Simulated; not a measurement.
Runs of the program on Al2O3. It takes space group Cmc2_1 (No. 36, orthorhombic). Conventional cell: a = 9.671 Å, b = 5.504 Å, c = 4.925 Å, α = 90.00°, β = 90.00°, γ = 90.00°. Around Al (site symmetry 1) lie 4 O at 1.68 to 1.80 Å. Around O (site symmetry m) lie 2 Al at 1.68 Å. Around O (site symmetry 1) lie 3 Al at 1.78 to 1.80 Å. Measurements of this composition are mostly on another form, of space group No. 167.

```csv
task,level,cell,cutoff (eV),points for each segment of the path,gap on the mesh (eV),pressure (GPa),relaxed volume (Å³/atom)
band structure,PBEsol,as given,420,10,4.24,1.8,-
relaxation of cell and atoms,BLYP,relaxed,420,-,4.20,0.0,13.77
relaxation of cell and atoms,LDA,relaxed,420,-,(a),0.0,(c)
relaxation of cell and atoms,r2SCAN,relaxed,500,-,4.97,0.0,13.13
relaxation of cell and atoms,PBEsol+D3(BJ),relaxed,420,-,(b),0.0,12.99
```

Alike in all rows: potentials or basis built-in PAW; no spin polarisation; k mesh 6 × 6 × 6; smearing fermi-dirac 0.05 eV.

**Question.** Fill in the values left out.

**Answer.** (a) 4.28; (b) 4.27; (c) 12.88.

Caveats: the PAW data sets come from PBE, with cores solved anew for the run's functional, which leaves a small shift of forces and pressure; the plane-wave basis is chosen anew once the cell has moved, so the energies of steps on either side of that aren't comparable (some runs); the potentials were made for another functional, which shifts forces and pressure (some runs).

A k mesh can miss the band edges.

Not every run made on this cell is shown here.

Wall time of the runs with 10 atoms in the input: r2SCAN cell relaxation, 15 s; PBEsol band structure, 36 s; LDA cell relaxation, 47 s; PBEsol+D3(BJ) cell relaxation, 48 s; BLYP cell relaxation, 79 s. They ran on 4 threads of various AMD EPYC and Arm Neoverse processors. Each time covers all that its run computed. The hosts were shared, so the times are rough. The program was a development build.
